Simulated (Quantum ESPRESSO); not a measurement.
# TiNi (Pm-3m) in Quantum ESPRESSO: notebook

Aim: see how the results for TiNi move with the level of theory and the settings. Levels: PBEsol, PBEsol+D3, PBEsol+D3(BJ), PBEsol+rVV10, PBEsol+D4. Tasks: relaxation of cell and atoms.

Everything below comes from runs of Quantum ESPRESSO 7.5. Logs are shortened: lines on timing, memory, paths and dates and some standing lists are left out, and cuts for length are marked.

**1. Starting point**

The structure is cubic, space group Pm-3m (No. 221). The conventional cell has a = 2.988 Å, b = 2.988 Å, c = 2.988 Å, α = 90.00°, β = 90.00°, γ = 90.00°. Ni (site symmetry m-3m) has 8 Ti at 2.59 Å as nearest neighbours. Ti (site symmetry m-3m) is surrounded by 8 Ni at 2.59 Å.

The cell comes from a database or a generator and needn't be the stable form of this composition.

**2. Relaxation of cell and atoms, PBEsol, collinear spin, ferromagnetic start**

The input, run.py:

```python
import numpy as np
from ase.calculators.espresso import Espresso, EspressoProfile
from ase.io import read

atoms = read('TiNi.cif')
atoms.set_initial_magnetic_moments([1.0, 1.0])

input_data = {
    'control': {'calculation': 'scf', 'prefix': 'pwscf', 'outdir': './tmp', 'tprnfor': True, 'tstress': True, 'disk_io': 'low'},
    'system': {'ecutwfc': 45.0, 'ecutrho': 360.0, 'nbnd': 25, 'occupations': 'smearing', 'smearing': 'fd', 'degauss': 0.00367493, 'nspin': 2},
    'electrons': {'conv_thr': 4e-10, 'electron_maxstep': 120, 'mixing_beta': 0.3},
}
pseudopotentials = {'Ti': 'ti_pbesol_v1.4.uspp.F.UPF', 'Ni': 'ni_pbesol_v1.4.uspp.F.UPF'}
profile = EspressoProfile(command='mpirun -n 2 pw.x -nk 2', pseudo_dir='pseudo')
dft = Espresso(profile=profile, input_data=input_data, pseudopotentials=pseudopotentials, kpts=(9, 9, 9), koffset=(0, 0, 0))
atoms.calc = dft

from ase.optimize import BFGS
from ase.filters import FrechetCellFilter
done = BFGS(FrechetCellFilter(atoms), trajectory='opt.traj').run(fmax=0.02, steps=30)
print('converged', done)
print('cell (A)', np.round(atoms.cell.cellpar(), 5))
print(f'energy {atoms.get_potential_energy():.8f} eV')
print('forces (eV/A)')
print(np.round(atoms.get_forces(), 6))
print('stress (eV/A^3, Voigt)')
print(np.round(atoms.get_stress(), 8))
print(f'Fermi level {dft.get_fermi_level():.4f} eV')
```

The input, TiNi.cif:

```cif
data_TiNi
_cell_length_a 2.98806613
_cell_length_b 2.98806613
_cell_length_c 2.98806613
_cell_angle_alpha 90.00000000
_cell_angle_beta 90.00000000
_cell_angle_gamma 90.00000000
_space_group_name_H-M_alt 'P1'
_space_group_name_Hall 'P 1'
_space_group_IT_number 1
loop_
_space_group_symop_operation_xyz
'x,y,z'
loop_
_atom_site_label
_atom_site_type_symbol
_atom_site_symmetry_multiplicity
_atom_site_Wyckoff_symbol
_atom_site_fract_x
_atom_site_fract_y
_atom_site_fract_z
_atom_site_occupancy
Ni1 Ni 1 a 0.0000000000 0.0000000000 0.0000000000 1
Ti1 Ti 1 a 0.5000000000 0.5000000000 0.5000000000 1
```

Potentials or basis: GBRV 1.5 PBEsol.

On the command line:

```bash
$ OMP_NUM_THREADS=1 python run.py
```

Output:

```text
Step          Energy          fmax
BFGS:    0    -6289.717434        0.266010
BFGS:    1    -6289.719860        0.186095
BFGS:    2    -6289.722028        0.002019
converged True
cell (A) [ 2.96923  2.96923  2.96923 90.      90.      90.     ]
energy -6289.72202793 eV
forces (eV/A)
[[0. 0. 0.]
 [0. 0. 0.]]
stress (eV/A^3, Voigt)
[-0.00015425 -0.00015425 -0.00015425 -0.         -0.         -0.        ]
Fermi level 16.6224 eV
```

espresso.pwi:

```text
&CONTROL
   calculation      = 'scf'
   tstress          = .true.
   tprnfor          = .true.
   outdir           = './tmp'
   prefix           = 'pwscf'
   disk_io          = 'low'
   pseudo_dir       = 'pseudo'
/
&SYSTEM
   nbnd             = 25
   ecutwfc          = 45.0
   ecutrho          = 360.0
   occupations      = 'smearing'
   degauss          = 0.00367493
   smearing         = 'fd'
   nspin            = 2
   starting_magnetization(1) = 1.0
   starting_magnetization(2) = 1.0
   ntyp             = 2
   nat              = 2
   ibrav            = 0
/
&ELECTRONS
   electron_maxstep = 120
   conv_thr         = 4e-10
   mixing_beta      = 0.3
/
&IONS
/
&CELL
/
&FCP
/
&RISM
/
ATOMIC_SPECIES
Ni  58.6934 ni_pbesol_v1.4.uspp.F.UPF
Ti  47.867 ti_pbesol_v1.4.uspp.F.UPF

K_POINTS automatic
9 9 9  0 0 0

CELL_PARAMETERS angstrom
2.96922720966684 0.00000000000000 0.00000000000000
0.00000000000000 2.96922720966684 0.00000000000000
0.00000000000000 0.00000000000000 2.96922720966684

ATOMIC_POSITIONS angstrom
Ni  0.0000000000 0.0000000000 0.0000000000  
Ti  1.4846136048 1.4846136048 1.4846136048
```

espresso.pwo:

```text
This program is part of the open-source Quantum ESPRESSO suite
     for quantum simulation of materials; please cite
         "P. Giannozzi et al., J. Phys.:Condens. Matter 21 395502 (2009);
         "P. Giannozzi et al., J. Phys.:Condens. Matter 29 465901 (2017);
         "P. Giannozzi et al., J. Chem. Phys. 152 154105 (2020);
     in publications or presentations arising from this work. More details at

Warning: card &CELL ignored
Warning: card &FCP ignored
Warning: card &RISM ignored

     Message from routine setup:
[... 7 lines left out ...]
     --------------------
     sticks:   dense  smooth     PW     G-vecs:    dense   smooth      PW
     Sum         885     437    145                20341     7123    1309

     Using Slab Decomposition

     bravais-lattice index     =            0
     lattice parameter (alat)  =       5.6110  a.u.
     unit-cell volume          =     176.6554 (a.u.)^3
     number of atoms/cell      =            2
     number of atomic types    =            2
     number of electrons       =        30.00
     number of Kohn-Sham states=           25
     kinetic-energy cutoff     =      45.0000  Ry
     charge density cutoff     =     360.0000  Ry
     scf convergence threshold =      4.0E-10
     mixing beta               =       0.3000
     number of iterations used =            8  plain     mixing
     Exchange-correlation= SLA  PW   PSX  PSC
                           (   1   4  10   8   0   0   0)

     celldm(1)=   5.611026  celldm(2)=   0.000000  celldm(3)=   0.000000
     celldm(4)=   0.000000  celldm(5)=   0.000000  celldm(6)=   0.000000

     crystal axes: (cart. coord. in units of alat)
               a(1) = (   1.000000   0.000000   0.000000 )
               a(2) = (   0.000000   1.000000   0.000000 )
               a(3) = (   0.000000   0.000000   1.000000 )

     reciprocal axes: (cart. coord. in units 2 pi/alat)
               b(1) = (  1.000000  0.000000  0.000000 )
               b(2) = (  0.000000  1.000000  0.000000 )
               b(3) = (  0.000000  0.000000  1.000000 )

     PseudoPot. # 1 for Ni read from file:
     ni_pbesol_v1.4.uspp.F.UPF
     Pseudo is Ultrasoft + core correction, Zval = 18.0
     Generated by new atomic code, or converted to UPF format
     Using radial grid of  865 points,  6 beta functions with:
                l(1) =   0
                l(2) =   0
                l(3) =   1
                l(4) =   1
                l(5) =   2
                l(6) =   2
     Q(r) pseudized with 10 coefficients,  rinner =    0.980   0.980   0.980
                                                       0.980   0.980

     PseudoPot. # 2 for Ti read from file:
     ti_pbesol_v1.4.uspp.F.UPF
     Pseudo is Ultrasoft + core correction, Zval = 12.0
     Generated by new atomic code, or converted to UPF format
     Using radial grid of  851 points,  6 beta functions with:
                l(1) =   0
                l(2) =   0
                l(3) =   1
                l(4) =   1
                l(5) =   2
                l(6) =   2
     Q(r) pseudized with  6 coefficients,  rinner =    1.000   1.000   1.000
                                                       1.000   1.000

     atomic species   valence    mass     pseudopotential
     Ni               18.00    58.69340     Ni( 1.00)
     Ti               12.00    47.86700     Ti( 1.00)

     Starting magnetic structure
     atomic species   magnetization
     Ni              0.056
     Ti              0.083

     48 Sym. Ops., with inversion, found

   Cartesian axes

     site n.     atom                  positions (alat units)
         1        Ni     tau(   1) = (   0.0000000   0.0000000   0.0000000  )
         2        Ti     tau(   2) = (   0.5000000   0.5000000   0.5000000  )

     number of k points=    35  Fermi-Dirac smearing, width (Ry)=  0.0037
                       cart. coord. in units 2pi/alat
        k(    1) = (   0.0000000   0.0000000   0.0000000), wk =   0.0013717
        k(    2) = (   0.0000000   0.0000000   0.1111111), wk =   0.0082305
        k(    3) = (   0.0000000   0.0000000   0.2222222), wk =   0.0082305
        k(    4) = (   0.0000000   0.0000000   0.3333333), wk =   0.0082305
        k(    5) = (   0.0000000   0.0000000   0.4444444), wk =   0.0082305
        k(    6) = (   0.0000000   0.1111111   0.1111111), wk =   0.0164609
[... 27 lines left out ...]
        k(   34) = (   0.3333333   0.4444444   0.4444444), wk =   0.0329218
        k(   35) = (   0.4444444   0.4444444   0.4444444), wk =   0.0109739

     Dense  grid:    20341 G-vectors     FFT dimensions: (  36,  36,  36)

     Smooth grid:     7123 G-vectors     FFT dimensions: (  24,  24,  24)

     Check: negative core charge=   -0.000014
     Generating pointlists ...
     new r_m :   0.3572 (alat units)  2.0045 (a.u.) for type    1
     new r_m :   0.3572 (alat units)  2.0045 (a.u.) for type    2

     Initial potential from superposition of free atoms

     starting charge      27.0000, renormalised to      30.0000

     negative rho (up, down):  4.709E-04 3.985E-04
     Starting wfcs are   23 randomized atomic wfcs +    2 random wfcs

     Self-consistent Calculation

     iteration #  1     ecut=    45.00 Ry     beta= 0.30
     Davidson diagonalization with overlap
     ethr =  1.00E-02,  avg # of iterations =  5.1

     negative rho (up, down):  1.990E-04 1.843E-04

     total energy              =    -442.95663419 Ry
     estimated scf accuracy    <      65.19762393 Ry

     total magnetization       =     0.38 Bohr mag/cell
     absolute magnetization    =     0.38 Bohr mag/cell

     iteration #  2     ecut=    45.00 Ry     beta= 0.30
     Davidson diagonalization with overlap
     ethr =  1.00E-02,  avg # of iterations =  3.1

     negative rho (up, down):  2.625E-04 2.497E-04
[... 253 lines left out ...]
     total energy              =    -462.28608284 Ry
     estimated scf accuracy    <          6.1E-10 Ry

     total magnetization       =     0.00 Bohr mag/cell
     absolute magnetization    =     0.00 Bohr mag/cell

     iteration # 24     ecut=    45.00 Ry     beta= 0.30
     Davidson diagonalization with overlap
     ethr =  2.03E-12,  avg # of iterations =  2.0

     negative rho (up, down):  3.171E-04 3.171E-04

     Magnetic moment per site  (integrated on atomic sphere of radius R)
     atom   1 (R=0.357)  charge= 16.9603  magn=  0.0000
     atom   2 (R=0.357)  charge=  9.9824  magn=  0.0000

     End of self-consistent calculation

 ------ SPIN UP ------------

          k = 0.0000 0.0000 0.0000 (   895 PWs)   bands (ev):

   -86.7256 -47.2612 -47.2612 -47.2612 -40.2504 -16.4536 -16.4536 -16.4536
     8.6338  12.5750  12.5750  14.5530  14.5530  14.5530  17.0714  17.0714
    19.3080  19.3080  19.3080  25.3570  25.3570  25.3570  31.9544  31.9544
    35.5411

          k = 0.0000 0.0000 0.1111 (   904 PWs)   bands (ev):

   -86.7255 -47.2632 -47.2610 -47.2610 -40.2461 -16.4925 -16.4508 -16.4508
     8.8801  12.6749  12.6771  14.5360  14.5360  14.5872  16.9656  17.1096
    18.9837  18.9837  19.2661  24.2686  25.9237  25.9237  31.8055  32.5748
    36.3680

          k = 0.0000 0.0000 0.2222 (   904 PWs)   bands (ev):

   -86.7252 -47.2682 -47.2606 -47.2606 -40.2350 -16.5899 -16.4436 -16.4436
     9.5874  12.9171  12.9563  14.4974  14.4974  14.6768  16.6668  17.1174
    18.3044  18.3044  19.1572  22.3552  27.3360  27.3360  31.4046  33.0223
    36.1731
[... 213 lines left out ...]
   -86.7232 -47.2737 -47.2737 -47.2700 -40.1610 -16.6958 -16.6953 -16.6242
    13.4128  13.4804  13.6786  13.7514  14.6404  14.6512  15.5455  15.7933
    18.9658  19.6435  22.0718  22.9875  23.8084  25.4049  26.9452  28.5899
    28.7812

          k = 0.4444 0.4444 0.4444 (   919 PWs)   bands (ev):

   -86.7230 -47.2734 -47.2734 -47.2734 -40.1538 -16.6887 -16.6883 -16.6883
    13.5932  13.6959  13.6959  14.3002  14.3314  14.3314  15.4576  15.4576
    19.6774  19.6774  23.0207  23.5110  24.5544  24.5544  26.8732  26.8732
    27.5035

 ------ SPIN DOWN ----------

          k = 0.0000 0.0000 0.0000 (   895 PWs)   bands (ev):

   -86.7255 -47.2611 -47.2611 -47.2611 -40.2504 -16.4536 -16.4536 -16.4536
     8.6338  12.5751  12.5751  14.5530  14.5530  14.5530  17.0715  17.0715
    19.3080  19.3080  19.3080  25.3570  25.3570  25.3570  31.9544  31.9544
    35.5412

          k = 0.0000 0.0000 0.1111 (   904 PWs)   bands (ev):

   -86.7254 -47.2631 -47.2609 -47.2609 -40.2460 -16.4924 -16.4507 -16.4507
     8.8801  12.6750  12.6771  14.5360  14.5360  14.5872  16.9657  17.1097
    18.9837  18.9837  19.2661  24.2686  25.9237  25.9237  31.8056  32.5748
    36.3680

          k = 0.0000 0.0000 0.2222 (   904 PWs)   bands (ev):

   -86.7251 -47.2681 -47.2606 -47.2606 -40.2350 -16.5898 -16.4435 -16.4435
     9.5874  12.9172  12.9563  14.4975  14.4975  14.6768  16.6669  17.1175
    18.3044  18.3044  19.1572  22.3552  27.3360  27.3360  31.4046  33.0223
    36.1731
[... 213 lines left out ...]
   -86.7231 -47.2736 -47.2736 -47.2699 -40.1609 -16.6958 -16.6952 -16.6242
    13.4128  13.4804  13.6786  13.7514  14.6404  14.6512  15.5455  15.7933
    18.9659  19.6436  22.0718  22.9875  23.8084  25.4049  26.9452  28.5899
    28.7812

          k = 0.4444 0.4444 0.4444 (   919 PWs)   bands (ev):

   -86.7229 -47.2733 -47.2733 -47.2733 -40.1538 -16.6887 -16.6883 -16.6883
    13.5932  13.6959  13.6959  14.3002  14.3314  14.3314  15.4576  15.4576
    19.6775  19.6775  23.0207  23.5111  24.5545  24.5545  26.8732  26.8732
    27.5035

     the Fermi energy is    16.6224 ev

!    total energy              =    -462.28608284 Ry
     estimated scf accuracy    <          9.1E-11 Ry
     smearing contrib. (-TS)   =      -0.00211935 Ry
     internal energy E=F+TS    =    -462.28396349 Ry

     The total energy is F=E-TS. E is the sum of the following terms:
     one-electron contribution =    -252.97170493 Ry
     hartree contribution      =     142.17270174 Ry
     xc contribution           =     -53.09185155 Ry
     ewald contribution        =    -298.39310875 Ry

     total magnetization       =     0.00 Bohr mag/cell
     absolute magnetization    =     0.00 Bohr mag/cell

     convergence has been achieved in  24 iterations

     negative rho (up, down):  3.171E-04 3.171E-04

     Forces acting on atoms (cartesian axes, Ry/au):

     atom    1 type  1   force =     0.00000000    0.00000000    0.00000000
     atom    2 type  2   force =     0.00000000    0.00000000    0.00000000

     Total force =     0.000000     Total SCF correction =     0.000000

     Computing stress (Cartesian axis) and pressure

     negative rho (up, down):  3.171E-04 3.171E-04
          total   stress  (Ry/bohr**3)                   (kbar)     P=        0.25
   0.00000168   0.00000000   0.00000000            0.25        0.00        0.00
   0.00000000   0.00000168   0.00000000            0.00        0.25        0.00
   0.00000000   0.00000000   0.00000168            0.00        0.00        0.25

=------------------------------------------------------------------------------=
   JOB DONE.
=------------------------------------------------------------------------------=
```

Wall time 3 min (2 MPI ranks of Intel Xeon at 2.50GHz (Skylake/Cascade Lake), shared host); peak memory 0.22 GiB.

What came out:

```yaml
Free_energy: -6289.7226 eV
Relaxed_volume: 13.09 Å³/atom
Relaxed_cell: a = 2.969 Å, b = 2.969 Å, c = 2.969 Å, α = 90.00°, β = 90.00°, γ = 90.00°
Space_group_after_relaxing_to_0.05_Å: Pm-3m (No. 221)
Energy_gained_by_relaxing: 2.3 meV/atom
Ionic_steps: 3
Pressure_after_relaxing: 0.0 GPa
Band_gap_on_the_k_mesh: none (metal or under the smearing width)
Net_moment: 0.00 μB per cell
Absolute_moment: 0.00 μB per cell
Valence_electrons_inside_the_program's_atomic_spheres: Ni 16.96; Ti 9.98
```

The path:
```tsv
step	energy change (eV)	largest force (eV/Å)	pressure (GPa)	volume (Å³)
1	0.0000	0.0000	-3.19	26.68
2	-0.0024	0.0000	-2.25	26.53
3	-0.0046	0.0000	0.02	26.18
```

Final structure:
```yaml
crystal:
  lattice:
    - [2.96923, 0.00000, 0.00000]
    - [0.00000, 2.96923, 0.00000]
    - [0.00000, 0.00000, 2.96923]
  atoms:
    - { symbol: Ni, position: [0.00000, 0.00000, 0.00000] }
    - { symbol: Ti, position: [0.50000, 0.50000, 0.50000] }
```

**3. Relaxation of cell and atoms, PBEsol+D3, collinear spin, ferromagnetic start**

Changes to run.py since step 2:

```diff
@@ -9,3 +9,3 @@
     'control': {'calculation': 'scf', 'prefix': 'pwscf', 'outdir': './tmp', 'tprnfor': True, 'tstress': True, 'disk_io': 'low'},
-    'system': {'ecutwfc': 45.0, 'ecutrho': 360.0, 'nbnd': 25, 'occupations': 'smearing', 'smearing': 'fd', 'degauss': 0.00367493, 'nspin': 2},
+    'system': {'ecutwfc': 45.0, 'ecutrho': 360.0, 'nbnd': 25, 'occupations': 'smearing', 'smearing': 'fd', 'degauss': 0.00367493, 'nspin': 2, 'vdw_corr': 'grimme-d3', 'dftd3_version': 3},
     'electrons': {'conv_thr': 4e-10, 'electron_maxstep': 120, 'mixing_beta': 0.3},
@@ -17,5 +17,5 @@
 
-from ase.optimize import BFGS
+from ase.optimize import FIRE
 from ase.filters import FrechetCellFilter
-done = BFGS(FrechetCellFilter(atoms), trajectory='opt.traj').run(fmax=0.02, steps=30)
+done = FIRE(FrechetCellFilter(atoms), trajectory='opt.traj').run(fmax=0.02, steps=30)
 print('converged', done)
```

TiNi.cif is that of step 2.

Potentials or basis: GBRV 1.5 PBEsol.

On the command line:

```bash
$ OMP_NUM_THREADS=1 python run.py
```

Run time: 7.8 min. Hardware: 2 MPI ranks of Intel Xeon at 2.50GHz (Skylake/Cascade Lake), shared host; peak memory 0.22 GiB.

Results (log left out):

```
Free energy                                           : -6290.3267 eV
Relaxed volume                                        : 12.78 Å³/atom
Relaxed cell                                          : a = 2.945 Å, b = 2.945 Å, c = 2.945 Å, α = 90.00°, β = 90.00°, γ = 90.00°
Space group after relaxing (to 0.05 Å)                : Pm-3m (No. 221)
Energy gained by relaxing                             : 12.0 meV/atom
Ionic steps                                           : 8
Pressure after relaxing                               : 0.2 GPa
Band gap on the k mesh                                : none (metal or under the smearing width)
Net moment                                            : 0.00 μB per cell
Absolute moment                                       : 0.00 μB per cell
Valence electrons inside the program's atomic spheres : Ni 16.94; Ti 9.97
```

Step by step:
```
step  energy change (eV)  largest force (eV/Å)  pressure (GPa)  volume (Å³)
   1              0.0000                0.0000           -7.07        26.68
   2             -0.0092                0.0000           -5.68        26.44
   3             -0.0201                0.0000           -3.06        26.03
   4             -0.0239                0.0000            0.43        25.52
   5             -0.0239                0.0000            0.39        25.53
   6             -0.0239                0.0000            0.36        25.53
   7             -0.0239                0.0000            0.28        25.54
   8             -0.0240                0.0000            0.22        25.55
```

Final structure:
```yaml
crystal:
  lattice:
    - [2.94541, 0.00000, 0.00000]
    - [0.00000, 2.94541, 0.00000]
    - [0.00000, 0.00000, 2.94541]
  atoms:
    - { symbol: Ni, position: [0.00000, 0.00000, 0.00000] }
    - { symbol: Ti, position: [0.50000, 0.50000, 0.50000] }
```

Levels at points of the mesh, in eV from the Fermi level:
Spin up:
```tsv
k point	band 13	band 14	band 15	band 16	band 17	band 18
(0.00, 0.00, 0.00)	-2.14	-2.14	0.46	0.46	2.77	2.77
```
Spin down:
```csv
k point,band 12,band 13,band 14,band 15,band 16,band 17,band 18,band 19
"(0.00, 0.00, 0.00)",-2.14,-2.14,-2.14,0.46,0.46,2.77,2.77,2.77
```

Caveat: pairwise dispersion overbinds metals, which lowers pressure and volume.

(Continued in part 2 of 2.)
